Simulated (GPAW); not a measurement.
# ErAl2Ge2 (P-3m1) in GPAW: a series of runs

Runs on ErAl2Ge2. Level: LDA. Tasks: band structure, equation of state.

All numbers are computed with GPAW 26.7.0; they aren't measurements. Logs are shortened: lines on timing, memory, paths and dates and some standing lists are left out, and cuts for length are marked. The log counts tension as positive stress, the text compression.

**1. The crystal as given**

It takes space group P-3m1 (No. 164, trigonal). Conventional cell: a = 4.222 Å, b = 4.222 Å, c = 6.566 Å, α = 90.00°, β = 90.00°, γ = 120.00°. Er (site symmetry -3m) has 6 Ge at 2.96 Å and 6 Al at 3.37 Å as nearest neighbours. Ge (site symmetry 3m) has 4 Al at 2.52 to 2.56 Å as nearest neighbours. Around Al (site symmetry 3m) lie 4 Ge at 2.52 to 2.56 Å.

The cell is a database's computed one.

**2. Band structure, LDA, collinear spin, ferromagnetic start**

Input file run.py:

```python
from ase import Atoms
from ase.dft.bandgap import bandgap
from ase.io import write
from ase.units import GPa
from gpaw import GPAW, PW

atoms = Atoms(['Er', 'Ge', 'Ge', 'Al', 'Al'],
              cell=[[4.2222385088, 0.0, 0.0],
                    [-2.1111192544, 3.6565658095, 0.0],
                    [0.0, 0.0, 6.56608415]],
              scaled_positions=[[0.0, 0.0, 0.0],
                                [0.3333333333, 0.6666666667, 0.25666414],
                                [0.6666666667, 0.3333333333, 0.74333586],
                                [0.3333333333, 0.6666666667, 0.64592182],
                                [0.6666666667, 0.3333333333, 0.35407818]],
              pbc=True)
atoms.set_initial_magnetic_moments([3.0, 0.0, 0.0, 0.0, 0.0])

calc = GPAW(mode=PW(800),
            xc='LDA',
            kpts={'size': (5, 5, 3), 'gamma': True},
            occupations={'name': 'fermi-dirac', 'width': 0.05},
            nbands=36,
            convergence={'density': 1e-05, 'energy': 1e-05},
            maxiter=150,
            txt='gpaw.txt')
atoms.calc = calc
energy = atoms.get_potential_energy()
forces = atoms.get_forces()
stress = atoms.get_stress()
calc.write('gs.gpw')
write('result.traj', atoms)
print(f'Energy: {energy:.6f} eV')
print('Forces (eV/A):')
print(forces.round(4))
print('Stress (GPa):', (stress / GPa).round(3))
print('Moments:', calc.get_magnetic_moments().round(3))
print('Fermi level:', round(calc.get_fermi_level(), 4), 'eV')
print(f'Gap: {bandgap(calc)[0]:.4f} eV, direct: {bandgap(calc, direct=True)[0]:.4f} eV')

path = atoms.cell.bandpath('GMKGALHA,LM,KH', npoints=100, eps=1e-4)
bs_calc = calc.fixed_density(kpts=path, symmetry='off', nbands=57,
                             convergence={'bands': 'CBM+6.0', 'eigenstates': 1e-6}, txt='bands.txt')
bs = bs_calc.band_structure()
bs.write('bs.json')
print(f'Gap on the path: {bandgap(bs_calc)[0]:.4f} eV')
```

Potentials or basis: the program's PAW data sets (release 1.2.1) made for this functional, pw.

Run with:

```console
$ OMP_NUM_THREADS=1 python run.py
```

gpaw.txt:

```text
__  _  _
 | _ |_)|_||  |
 |__||  | ||/\| - 26.7.0

Input parameters:
  mode=PW(ecut=800.0),
  convergence={'density': 1e-05, 'energy': 1e-05},
  kpts=MonkhorstPack(size=(5, 5, 3), gamma=True),
  maxiter=150,
  nbands=36,
  occupations=Occupations(name='fermi-dirac', width=0.05),
  xc=XC(name='LDA')

Diagonalizing LCAO Hamiltonian
Converting LCAO to pw mode

             Ge
         Al

         Ge  Al

       Er

Atoms  # Å, Bohr magnetons
|   | symbol |         x |        y |        z |    initial magnetic moments |
|---|--------|-----------|----------|----------|-----------------------------|
| 0 |     Er |  0.000000 | 0.000000 | 0.000000 | ( 0.0000,  0.0000,  3.0000) |
| 1 |     Ge | -0.000000 | 2.437711 | 1.685278 | ( 0.0000,  0.0000,  0.0000) |
| 2 |     Ge |  2.111119 | 1.218855 | 4.880806 | ( 0.0000,  0.0000,  0.0000) |
| 3 |     Al | -0.000000 | 2.437711 | 4.241177 | ( 0.0000,  0.0000,  0.0000) |
| 4 |     Al |  2.111119 | 1.218855 | 2.324907 | ( 0.0000,  0.0000,  0.0000) |

Unit cell  # Å
| periodic |         x |        y |        z |  lengths |     angles |
|----------|-----------|----------|----------|----------|------------|
|      yes |  4.222239 | 0.000000 | 0.000000 | 4.222239 |  90.000000 |
|      yes | -2.111119 | 3.656566 | 0.000000 | 4.222239 |  90.000000 |
|      yes |  0.000000 | 0.000000 | 6.566084 | 6.566084 | 120.000000 |

Number of symmetries: 12
Symmetry operations  # r_c * U_cc + t_c -> r_c
|    | kind |            matrix            |
|----|------|------------------------------|
|  0 |  σ   |  1, 1, 0,  0,-1, 0,  0, 0, 1 |
|  1 |  S6  |  1, 1, 0, -1, 0, 0,  0, 0,-1 |
|  2 |  E   |  1, 0, 0,  0, 1, 0,  0, 0, 1 |
|  3 |  C2  |  1, 0, 0, -1,-1, 0,  0, 0,-1 |
|  4 |  C2  |  0, 1, 0,  1, 0, 0,  0, 0,-1 |
|  5 |  C3  |  0, 1, 0, -1,-1, 0,  0, 0, 1 |
|  6 |  S6  |  0,-1, 0,  1, 1, 0,  0, 0,-1 |
|  7 |  σ   |  0,-1, 0, -1, 0, 0,  0, 0, 1 |
|  8 |  σ   | -1, 0, 0,  1, 1, 0,  0, 0, 1 |
|  9 |  i   | -1, 0, 0,  0,-1, 0,  0, 0,-1 |
| 10 |  C3  | -1,-1, 0,  1, 0, 0,  0, 0, 1 |
| 11 |  C2  | -1,-1, 0,  0, 1, 0,  0, 0,-1 |

BZ-sampling:
  Number of BZ points: 75
  Number of IBZ points: 12

  Monkhorst-Pack size: [5, 5, 3]
  Monkhorst-Pack shift: [0, 0, 0]

K-points  # in reciprocal-cell coordinates
|     |                                coordinates |     weight |
|-----|--------------------------------------------|------------|
|   0 | (  0.00000000,   0.00000000,   0.00000000) | 0.01333333 |
|   1 | (  0.00000000,   0.00000000,   0.33333333) | 0.02666667 |
|   2 | (  0.20000000,   0.00000000,  -0.33333333) | 0.08000000 |
|   3 | (  0.20000000,   0.00000000,   0.00000000) | 0.08000000 |
|   4 | (  0.20000000,   0.00000000,   0.33333333) | 0.08000000 |
|   5 | (  0.40000000,  -0.20000000,   0.00000000) | 0.08000000 |
|   6 | (  0.40000000,  -0.20000000,   0.33333333) | 0.16000000 |
|   7 | (  0.40000000,   0.00000000,  -0.33333333) | 0.08000000 |
|   8 | (  0.40000000,   0.00000000,   0.00000000) | 0.08000000 |
|   9 | (  0.40000000,   0.00000000,   0.33333333) | 0.08000000 |
| ... |                                            |            |
|  11 | (  0.40000000,   0.40000000,   0.33333333) | 0.16000000 |

Plane wave coefficients: 5244
Cutoff: 800.0 eV

Spin-components: 2 (collinear spins)
Bands:           36
Projectors:      28
Spin-degeneracy: 1
Datatype:        complex128

Parallelization:
  kpt:    1
  domain: 1
  band:   1

Density:
  Valence electrons: 36.0
  Components: 2
  Grid points: [28 28 45]
  Charge: 0.0  # |e|

Potential:
  Grid points: [28 28 45]

species:
  Er:
    name:    Erbium
    Z:       68.0
    valence: 22
    core:    46
    charge:  0.0  # [|e|]
    compensation charges:
      type: gauss
      rc: 0.35  # [Å]
      lmax: 2
    cutoffs:
      filter: 1.16  # [Å]
      core: 1.71  # [Å]
    projectors
    | kind |    occ | energy [eV] | rcut [Å] |
    |------|--------|-------------|----------|
    |   5s |  2.000 |     -52.025 |    1.164 |
    |   6s |  2.000 |      -3.986 |    1.164 |
    |   5p |  6.000 |     -26.531 |    1.164 |
    |   6p |  0.000 |      -1.183 |    1.164 |
    |   5d |  0.000 |      -1.079 |    1.164 |
    |   4f | 12.000 |      -3.352 |    1.164 |
    |    d |        |      26.132 |    1.164 |
    |    f |        |      23.859 |    1.164 |

    Using partial waves for Er as LCAO basis

  Ge:
    name:    Germanium
    Z:       32.0
    valence: 4
    core:    28
    charge:  0.0  # [|e|]
    compensation charges:
      type: gauss
      rc: 0.32  # [Å]
      lmax: 2
    cutoffs:
      filter: 1.77  # [Å]
      core: 3.42  # [Å]
    projectors
    | kind |    occ | energy [eV] | rcut [Å] |
    |------|--------|-------------|----------|
    |   4s |  2.000 |     -11.940 |    1.005 |
    |   4p |  2.000 |      -4.047 |    1.005 |
    |    s |        |      15.272 |    1.005 |
    |    p |        |      23.164 |    1.005 |
    |    d |        |       0.000 |    1.005 |

    Using partial waves for Ge as LCAO basis

  Al:
    name:    Aluminium
    Z:       13.0
    valence: 3
    core:    10
    charge:  0.0  # [|e|]
    compensation charges:
      type: gauss
      rc: 0.34  # [Å]
      lmax: 2
    cutoffs:
      filter: 1.91  # [Å]
      core: 2.36  # [Å]
    projectors
    | kind |    occ | energy [eV] | rcut [Å] |
    |------|--------|-------------|----------|
    |   3s |  2.000 |      -7.830 |    1.085 |
    |   3p |  1.000 |      -2.783 |    1.085 |
    |    s |        |      19.382 |    1.085 |
    |    p |        |      24.428 |    1.085 |
    |    d |        |       0.000 |    1.085 |

    Using partial waves for Al as LCAO basis

Reference energy: -483064.558334  # eV

eigensolver:
  PPCG
  Converge bands: occupied
  niter=2

density mixing:
  MSR1-Mixer
  Pratt-step length: 0.05
  Maximum mixing coefficient: 0.75
  Old densities: 10
  SVD Regularization: 0.005
  Good broyden scale: 1.0
  Trust region scale: 1.0
  Backstep threshold: 4.0
  History deletion threshold: 6.0
  Fourier metric: weight=20.0, sigma=0.015

occupation numbers:
  Fermi-Dirac:
    width: 0.0500  # eV

poisson solver:
  ecut: 6400.0  # eV

xc functional:
  name: None

convergence criteria:
- Maximum integral of absolute [dens]ity change: 1e-05 electrons / valence electron
- Maximum [total energy] change in last 3 cyles: 1e-05 eV / valence electron
- Maximum integral of absolute [eigenst]ate change: 4e-08 eV^2 / valence electron
maximum number of iterations: 150

SCF iterations
|iter     | |      energy | eigst |  dens |  magmom |
|---------|-|-------------|-------|-------|---------|
|iter:   1| |  -40.846957 | -0.13 |       |  +2.8367|
|iter:   2| |  -28.611299 | -1.15 | -0.61 |  +2.7045|
|iter:   3| | -166.305091 | -0.03 | -0.67 |  +1.5689|
|iter:   4| |  -28.539515 | +0.78 | -0.15 |  +1.4593|
|iter:   5| |  -24.889211 | -0.34 | -0.45 |  +2.1904|
|iter:   6| |  -28.542528 | -0.97 | -0.90 |  +1.4932|
|iter:   7| |  -24.046515 | -1.30 | -0.46 |  +2.0025|
|iter:   8| |  -25.536237 | -1.70 | -1.27 |  +1.8834|
|iter:   9| |  -24.029358 | -1.52 | -0.76 |  +2.1212|
|iter:  10| |  -24.222112 | -2.78 | -1.59 |  +2.2296|
|iter:  11| |  -24.023175 | -3.39 | -1.46 |  +2.2427|
|iter:  12| |  -24.022480 | -4.35 | -1.95 |  +2.3021|
|iter:  13| |  -24.021021 | -4.93 | -2.06 |  +2.3392|
|iter:  14| |  -24.021284 | -4.64 | -2.24 |  +2.4005|
|iter:  15| |  -24.020356 | -5.40 | -2.39 |  +2.4206|
|iter:  16| |  -24.020333 | -6.32 | -2.86 |  +2.4260|
|iter:  17| |  -24.020341c| -6.69 | -3.12 |  +2.4303|
|iter:  18| |  -24.020335c| -7.20 | -3.64 |  +2.4321|
|iter:  19| |  -24.020338c| -8.13c| -3.62 |  +2.4328|
|iter:  20| |  -24.020340c| -7.64c| -4.26 |  +2.4332|
|iter:  21| |  -24.020340c| -7.67c| -4.73 |  +2.4335|
|iter:  22| |  -24.020340c| -8.43c| -5.03c|  +2.4336|

Converged in 22 steps
Energy contributions relative to reference atoms: (reference = -483064.558334)

Energy contributions:
  Kinetic:          -5.343787
  Coulomb:           9.497483
  Zero:              0.742625
  External:          0.000000
  Xc:              -28.820663
  Entropy:          -0.191998
  Spinorbit:         0.000000
  ----------------------------
  Free energy:     -24.116339
  Extrapolated:    -24.020340

dipole moment: (-10.431782, -18.068376, -32.445327)  # |e|*Ang

Total magnetic moment: (0.000000, 0.000000, 2.433612)

Local magnetic moments
|        x |        y |        z |
|----------|----------|----------|
| 0.000000 | 0.000000 | 2.385305 |  # Er   0
| 0.000000 | 0.000000 | 0.002577 |  # Ge   1
| 0.000000 | 0.000000 | 0.002577 |  # Ge   2
| 0.000000 | 0.000000 | 0.001058 |  # Al   3
| 0.000000 | 0.000000 | 0.001058 |  # Al   4

Fermi level: 7.137
Eigenvalues  # (at kpt = [0.000, 0.000, 0.000])
| band index |      eig [eV] | occ [0-1] |      eig [eV] | occ [0-1] |
|------------|---------------|-----------|---------------|-----------|
|          0 |       -41.744 |     1.000 |       -40.758 |     1.000 |
|        ... |               |           |               |           |
|          9 |         5.197 |     1.000 |         6.550 |     1.000 |
|         10 |         5.212 |     1.000 |         6.645 |     1.000 |
|         11 |         5.212 |     1.000 |         6.645 |     1.000 |
|         12 |         5.305 |     1.000 |         6.886 |     0.993 |
|         13 |         5.328 |     1.000 |         7.070 |     0.793 |
|         14 |         5.328 |     1.000 |         7.070 |     0.793 |
|         15 |         5.348 |     1.000 |         7.132 |     0.524 |
|         16 |         6.780 |     0.999 |         7.190 |     0.257 |
|         17 |         7.436 |     0.003 |         7.794 |     0.000 |
|         18 |         7.436 |     0.003 |         7.794 |     0.000 |
|         19 |         8.508 |     0.000 |         8.721 |     0.000 |
|         20 |         8.821 |     0.000 |         8.911 |     0.000 |
|         21 |         8.846 |     0.000 |         8.954 |     0.000 |
|         22 |         8.846 |     0.000 |         8.954 |     0.000 |
|         23 |         9.357 |     0.000 |         9.390 |     0.000 |
|        ... |               |           |               |           |
|         35 |        18.532 |     0.000 |        20.643 |     0.000 |

No gap
No difference between direct/indirect transitions

Forces  # eV/Ang
|        x |        y |        z |
|----------|----------|----------|
| -0.00000 |  0.00000 |  0.00000 |  # Er   0
|  0.00000 | -0.00000 | -0.25550 |  # Ge   1
| -0.00000 |  0.00000 |  0.25550 |  # Ge   2
|  0.00000 |  0.00000 | -0.02877 |  # Al   3
| -0.00000 | -0.00000 |  0.02877 |  # Al   4

Stress tensor  # eV/Ang^3
|        x |        y |        z |
|----------|----------|----------|
| 0.011703 | 0.000000 | 0.000000 |
| 0.000000 | 0.011703 | 0.000000 |
| 0.000000 | 0.000000 | 0.000827 |

# Writing to gs.gpw (mode='')
```

Wall time 14 min (1 thread of Arm Neoverse V1, shared host); peak memory 1.5 GiB.

Results:

| Property | Result |
| --- | --- |
| Free energy | -24.1163 eV |
| Pressure | -1.3 GPa |
| Largest force | 0.256 eV/Å |
| Band gap along the path | none (metal or under the smearing width) |
| Net moment | 2.43 μB per cell |
| Site moments | Er +2.39; Ge +0.00; Al +0.00 μB |

Forces on the atoms (eV/Å):
```
Er   0.000  0.000  0.000
Ge   0.000  0.000 -0.256
Ge   0.000  0.000  0.256
Al   0.000  0.000 -0.029
Al   0.000  0.000  0.029
```

Levels at the corners of the path, in eV from the Fermi level:
Spin up:
```
point  band 15  band 16  band 17  band 18  band 19  band 20  band 21  band 22  band 23  band 24
    Γ    -1.81    -1.79    -0.36     0.30     0.30     1.37     1.68     1.71     1.71     2.22
    M    -1.81    -1.79    -1.78    -1.70    -1.70    -0.72     2.62     2.91     4.28     4.30
    K    -1.82    -1.81    -1.79    -1.79    -1.79     1.61     3.35     3.35     3.39     3.58
    Γ    -1.81    -1.79    -0.36     0.30     0.30     1.37     1.68     1.71     1.71     2.22
    A    -1.70    -1.21    -1.21    -1.02    -1.02     0.01     1.28     1.28     1.44     4.07
    L    -1.82    -1.81    -1.79    -0.99    -0.59     0.02     0.62     2.11     2.13     3.12
    H    -1.82    -1.81    -1.79    -1.42    -1.42     1.53     1.53     3.21     4.04     4.49
    A    -1.70    -1.21    -1.21    -1.02    -1.02     0.01     1.28     1.28     1.44     4.07
    L    -1.82    -1.81    -1.79    -0.99    -0.59     0.02     0.62     2.11     2.13     3.12
    M    -1.81    -1.79    -1.78    -1.70    -1.70    -0.72     2.62     2.91     4.28     4.30
    K    -1.82    -1.81    -1.79    -1.79    -1.79     1.61     3.35     3.35     3.39     3.58
    H    -1.82    -1.81    -1.79    -1.42    -1.42     1.53     1.53     3.21     4.04     4.49
```
Spin down:
```tsv
point	band 16	band 17	band 18	band 19	band 20	band 21
Γ	0.00	0.05	0.66	0.66	1.58	1.77
M	-0.06	-0.05	-0.05	-0.02	0.02	2.68
K	-0.05	-0.04	-0.04	-0.02	1.71	3.46
Γ	0.00	0.05	0.66	0.66	1.58	1.77
A	0.00	0.01	0.03	0.09	0.09	1.36
L	-0.05	-0.04	0.01	0.09	0.13	0.85
H	-0.06	-0.02	-0.02	-0.02	1.64	1.64
A	0.00	0.01	0.03	0.09	0.09	1.36
L	-0.05	-0.04	0.01	0.09	0.13	0.85
M	-0.06	-0.05	-0.05	-0.02	0.02	2.68
K	-0.05	-0.04	-0.04	-0.02	1.71	3.46
H	-0.06	-0.02	-0.02	-0.02	1.64	1.64
```

Caveat: one-centre terms of the f shell are cut off; the magnetic or orbital state may not be the lowest; spin-orbit coupling is left out, which moves the levels of the heavy elements; without U or exact exchange the f levels are misplaced, which can close gaps and shift moments and volumes. The state reached can hang on the start; a lower one may exist.

**3. Equation of state, LDA, collinear spin, ferromagnetic start**

Input file run.py:

```python
from ase import Atoms
from ase.eos import EquationOfState
from ase.io import Trajectory
from ase.units import GPa
from gpaw import GPAW, PW

atoms = Atoms(['Er', 'Ge', 'Ge', 'Al', 'Al'],
              cell=[[4.2222385088, 0.0, 0.0],
                    [-2.1111192544, 3.6565658095, 0.0],
                    [0.0, 0.0, 6.56608415]],
              scaled_positions=[[0.0, 0.0, 0.0],
                                [0.3333333333, 0.6666666667, 0.25666414],
                                [0.6666666667, 0.3333333333, 0.74333586],
                                [0.3333333333, 0.6666666667, 0.64592182],
                                [0.6666666667, 0.3333333333, 0.35407818]],
              pbc=True)
atoms.set_initial_magnetic_moments([3.0, 0.0, 0.0, 0.0, 0.0])

traj = Trajectory('eos.traj', 'w')
volumes, energies = [], []
for x in [0.94, 0.96, 0.98, 1.0, 1.02, 1.04, 1.06]:
    a = atoms.copy()
    a.set_cell(atoms.cell * x**(1 / 3), scale_atoms=True)
    calc = GPAW(mode=PW(800),
                xc='LDA',
                kpts={'size': (5, 5, 3), 'gamma': True},
                occupations={'name': 'fermi-dirac', 'width': 0.05},
                nbands=36,
                convergence={'density': 1e-05, 'energy': 1e-05},
                maxiter=150,
                txt=f'eos-{x:.2f}.txt')
    a.calc = calc
    energies.append(a.get_potential_energy(force_consistent=True))
    volumes.append(a.get_volume())
    p = -a.get_stress()[:3].mean() / GPa
    calc.write(f'eos-{x:.2f}.gpw')
    traj.write(a)
    print(f'{x:.2f} {volumes[-1]:10.4f} A^3 {energies[-1]:14.6f} eV {p:9.3f} GPa', flush=True)

v0, e0, B = EquationOfState(volumes, energies, eos='birchmurnaghan').fit()
print(f'V0 = {v0:.4f} A^3, E0 = {e0:.6f} eV, B0 = {B / GPa:.2f} GPa')
```

Potentials or basis: the program's PAW data sets (release 1.2.1) made for this functional, pw.

Run with:

```console
$ OMP_NUM_THREADS=1 python run.py
```

Run time: 23 min. Hardware: 1 thread of Arm Neoverse V1, shared host; peak memory 0.65 GiB.

The run converged. Its results:

| Quantity | Value |
| --- | --- |
| Equilibrium volume | 19.93 Å³/atom |
| Bulk modulus at fixed shape and positions | 76 GPa |
| Pressure derivative of the bulk modulus | 4.5 (rough: it moves with the points fitted) |

Energy against volume, from the lowest point:
```
volume (Å³/atom)  energy (meV/atom)
          19.058               9.70
          19.464               2.60
          19.869               0.00
          20.275               1.36
          20.680               6.21
          21.086              14.24
          21.491              25.15
```

Caveat: one-centre terms of the f shell are cut off; the magnetic or orbital state may not be the lowest; the cell was scaled at fixed shape and fractional positions, which overstates the stiffness of a crystal with free parameters, most of all of layers and chains; spin-orbit coupling is left out, which moves the levels of the heavy elements; without U or exact exchange the f levels are misplaced, which can close gaps and shift moments and volumes. The state reached can hang on the start; a lower one may exist.
